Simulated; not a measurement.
# BiSe: properties at the relaxed cell

The task here is to estimate one member of a computed series from the others.

Program: an electronic-structure code. Level of theory: DFT PBE, scalar-relativistic, plane waves, PAW. These are calculated values, not measurements.

## The starting structure

Symmetry: P-3m1, No. 164, trigonal system. Conventional cell: a = 4.257 Å, b = 4.257 Å, c = 24.412 Å, α = 90.00°, β = 90.00°, γ = 120.00°. Bi (site symmetry 3m) has 3 Bi at 3.04 Å as nearest neighbours. Bi (site symmetry 3m) has 6 Se at 2.91 to 3.09 Å as nearest neighbours. Bi (site symmetry 3m) has 6 Se at 2.89 to 3.13 Å as nearest neighbours. Se (site symmetry 3m) has 3 Bi at 2.91 Å as nearest neighbours. Se (site symmetry 3m) is surrounded by 6 Bi at 3.09 to 3.13 Å. Se (site symmetry 3m) is surrounded by 3 Bi at 2.89 Å.

Structure file:

```
Bi Se
1.0
     4.25745    0.00000    0.00000
    -2.12873    3.68706    0.00000
     0.00000    0.00000   24.41235
Bi Se
6 6
Direct
  0.66667 0.33333 0.46324
  0.33333 0.66667 0.53676
  0.66667 0.33333 0.71218
  0.33333 0.66667 0.28782
  0.00000 0.00000 0.86834
  0.00000 0.00000 0.13166
  0.00000 0.00000 0.64823
  0.00000 0.00000 0.35177
  0.66667 0.33333 0.21093
  0.33333 0.66667 0.78907
  0.66667 0.33333 0.93037
  0.33333 0.66667 0.06963
```

It goes back to an entry of the Materials Project.

It is the result of an earlier relaxation at this level (volume 31.93 Å³/atom; gap on the mesh: none (metal)).

Set-up of the first run:

File input.yaml:

```yaml
crystal:
  lattice:
    - [4.2574530997, 0.0, 0.0]
    - [-2.1287265499, 3.6870625398, 0.0]
    - [0.0, 0.0, 24.4123526294]
  atoms:
    - { symbol: Bi, position: [0.6666666667, 0.3333333333, 0.4632350018] }
    - { symbol: Bi, position: [0.3333333333, 0.6666666667, 0.5367649982] }
    - { symbol: Bi, position: [0.6666666667, 0.3333333333, 0.7121840207] }
    - { symbol: Bi, position: [0.3333333333, 0.6666666667, 0.2878159793] }
    - { symbol: Bi, position: [0.0, 0.0, 0.8683407789] }
    - { symbol: Bi, position: [0.0, 0.0, 0.1316592211] }
    - { symbol: Se, position: [0.0, 0.0, 0.6482268846] }
    - { symbol: Se, position: [0.0, 0.0, 0.3517731154] }
    - { symbol: Se, position: [0.6666666667, 0.3333333333, 0.2109261227] }
    - { symbol: Se, position: [0.3333333333, 0.6666666667, 0.7890738773] }
    - { symbol: Se, position: [0.6666666667, 0.3333333333, 0.9303676404] }
    - { symbol: Se, position: [0.3333333333, 0.6666666667, 0.0696323596] }
basis:
  ecutwfc: 420
kpoints:
  mp_grid: { grid: [12, 12, 2] }
hamiltonian:
  xc: pbesol
scf:
  occupations: { method: gaussian, width: 0.1 }
output:
  forces: true
  stress: true
  eigenvalues: true
relax:
  adjacent_minimum: "off"
  f_tol: 0.005
  max_steps: 50
  cell: { stress_tol: 0.05 }
```

Command:

```bash
$ dft run input.yaml --threads 4 --pin off --max-ram 10240MiB --backend cpu --events-out ev --progress --plain --runs-dir out
```

Steps of the session up to this table: The cell under PBEsol; Relaxing with PBE+D3(BJ); The cell under LDA.

One table of the session follows, with a row left open; its other results are not shown here.

It belongs to the step «One structure, several functionals». 

| functional | a (Å) | b (Å) | c (Å) | volume (Å³/atom) |
| --- | --- | --- | --- | --- |
| PBE | 4.257 | 4.257 | 24.412 | 31.93 |
| PBEsol | 4.203 | 4.203 | 22.768 | 29.03 |
| PBE+D3(BJ) | 4.215 | 4.215 | 22.745 | 29.17 |
| LDA | ? | ? | ? | ? |

Estimate the missing values for LDA.

The run gave: a (Å): 4.177; b (Å): 4.177; c (Å): 22.335; volume (Å³/atom): 28.13. In the column «a (Å)» it is the lowest.

Wall times with 12 atoms in the input, where recorded: PBE cell relaxation, 5.1 min; PBEsol cell relaxation, 5.3 min; PBE+D3(BJ) cell relaxation, 5.3 min; LDA cell relaxation, 5.6 min. They ran on 4 threads of Arm Neoverse V1. The times give a sense of scale, and aren't a controlled comparison. The hosts were shared with other jobs. The program was a development build.
